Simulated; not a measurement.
# Te: a faulty run and its cure

Someone meant to compute Te with PBE, plane waves and PAW and wrote this input.

```yaml
crystal:
  lattice:
    - [4.4469268669, 0.0, 0.0]
    - [-2.2234634334, 3.8511516355, 0.0]
    - [0.0, 0.0, 5.91492]
  atoms:
    - { symbol: Te, position: [0.269, 0.0, 0.1666666667] }
    - { symbol: Te, position: [0.0, 0.269, 0.8333333333] }
    - { symbol: Te, position: [0.731, 0.731, 0.5] }
basis:
  ecutwfc: 420
kpoints:
  mp_grid: { grid: [9, 9, 6] }
hamiltonian:
  xc: pbe
scf:
  occupations: { method: gaussian, width: 0.01 }
  max_iter: 12
  convergence: { dr2_threshold: "1e-19 eV" }
output:
  forces: true
  stress: true
  eigenvalues: true
```

From the log (HF is the Harris–Foulkes energy, dr2 the density residual in eV):

```text
Pseudopotential: Te, paw, valence charge 16, recommended cutoff 420 eV (normal)
Crystal: 3 atoms, lattice volume = 101.298 Å³
Basis set: ecut = 420 eV, 1993 PW (Γ), exchange–correlation on 60×60×80 points (8 copies of the dense FFT grid, shifted against one another)
Bands: 29, of which v1, the nominal top of the filled ones, is band 24 counted from 1 (23 counted from 0)
Symmetry: 6 space group operations
Space group: P3221 (ITA 154), of the structure as read, at distance tolerance 4.7e-5 Å
k-points: 62 of 486 (time reversal used)
Initial density: superposition of atomic densities, corrected by the library's trained network
SCF iter   1: HF=-20939.856530 eV  Δρ=1.25e-3  dr2=1.04e-3
SCF iter   2: HF=-20939.855117 eV  Δρ=7.13e-4  dr2=3.01e-4
SCF iter   3: HF=-20939.855419 eV  Δρ=3.78e-4  dr2=9.23e-5
automatic band count: iteration 3 solves 28 bands in place of 29: the levels show a gap, and the empty bands left out lie too high to hold charge; the band table lists the bands solved (type scf.n_extra_bands for more)
SCF iter   4: HF=-20939.855581 eV  Δρ=9.01e-5  dr2=6.15e-6
   ...
SCF iter  10: HF=-20939.855591 eV  Δρ=6.89e-9  dr2=3.94e-14
SCF iter  11: HF=-20939.855591 eV  Δρ=1.38e-9  dr2=1.72e-15
SCF iter  12: HF=-20939.855591 eV  Δρ=2.32e-10  dr2=6.32e-17
automatic band count: iteration 12 solves 29 bands in place of 28: the SCF can't look for a level among the bands left out, or has no iteration left to take one in, so it keeps every band
Error: did not converge after 12 iterations: dr2 = 6.32e-17 (threshold 1.00e-19), under the density mixer `msr1`, which `scf.mixing.algorithm: auto` chose by the deck's other keys (type `scf.mixing.algorithm: msr1` to keep it); raise `scf.max_iter`, which need not help a stalled SCF …
```

Task: Name the fault and the cure.

Result: The fault is an SCF threshold too tight for the iterations allowed. The residual can't fall so far within the iterations allowed. The cure is the default threshold.

The change to the input:

```diff
 scf:
-  max_iter: 12
-  convergence: { dr2_threshold: "1e-19 eV" }
```

With the mended input the run converges and gives a pressure of 1.69 GPa, a largest force of 0.175 eV/Å, a gap on the mesh of 0.19 eV.

Time and hardware: of two timed runs behind this (inputs of 3 atoms; 1 unconverged or failed), the shorter lasted 10 s of wall time and the longer 22 s, on 2 threads (processor not recorded). The program was a development build.
